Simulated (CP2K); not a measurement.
CdO (Monteponite) in CP2K: convergence with k mesh

The system is CdO (Monteponite).

```
Cd O
1.0
     3.32269    0.00000    0.00000
     1.66135    2.87754    0.00000
     1.66135    0.95918    2.71297
Cd O
1 1
Direct
  0.99406 0.99199 0.00995
  0.48971 0.51302 0.50908
```

The cell isn't the ideal one: atoms moved at random, drawn with an rms of 0.05 Å.

```yaml
Program: CP2K 2026.2
Task: single point
Functional: PBEsol
Potentials_or_basis: POTENTIAL_UZH Cd GTH-PBE-q12, O GTH-PBE-q6; DZVP-MOLOPT-PBE-GTH basis
Density_cutoff: 8163 eV
k_mesh: 3 × 3 × 3
Occupations: fermi-dirac, width 0.05 eV
Spin: no spin polarisation
```

These are the settings of the first run; the series varies k mesh, with any setting tied to it.

Hardware: 1 thread of Arm Neoverse V1, on a shared host.

```
      k mesh  energy less the tightest run, at zero smearing (meV/atom)  pressure (GPa)  largest force (eV/Å)  SCF cycles  CPU time (s)  peak memory (GiB)
   3 × 3 × 3                                                      66.27            3.71                 0.236          13            24               0.27
   4 × 4 × 4                                                      10.06            2.57                 0.231          12            24               0.28
   5 × 5 × 5                                                       1.69            2.38                 0.229          12            26               0.28
   6 × 6 × 6                                                      -0.61            2.28                 0.229          12            30               0.28
   7 × 7 × 7                                                      -0.65            2.26                 0.228          12            34               0.29
   8 × 8 × 8                                                      -0.60            2.25                 0.227          12            40                0.3
10 × 10 × 10                                                      -0.27            2.24                 0.227          12            58               0.32
12 × 12 × 12                                                       0.00            2.24                 0.227          12            85               0.36
```

Against the tightest run, the energy stays within 1 meV/atom from 6 × 6 × 6 on; the pressure stays within 0.1 GPa from 6 × 6 × 6 on; the largest force stays within 0.005 eV/Å from 4 × 4 × 4 on. Meshes of other sizes hit other points, so gaps and Fermi surfaces needn't settle smoothly. The tightest run that finished is the yardstick and may itself not be fully converged.

Caveat, for the tightest run too: the potentials were made for another functional, which shifts forces and pressure; the basis of atomic orbitals isn't converged, which shifts pressures, moduli and gaps.
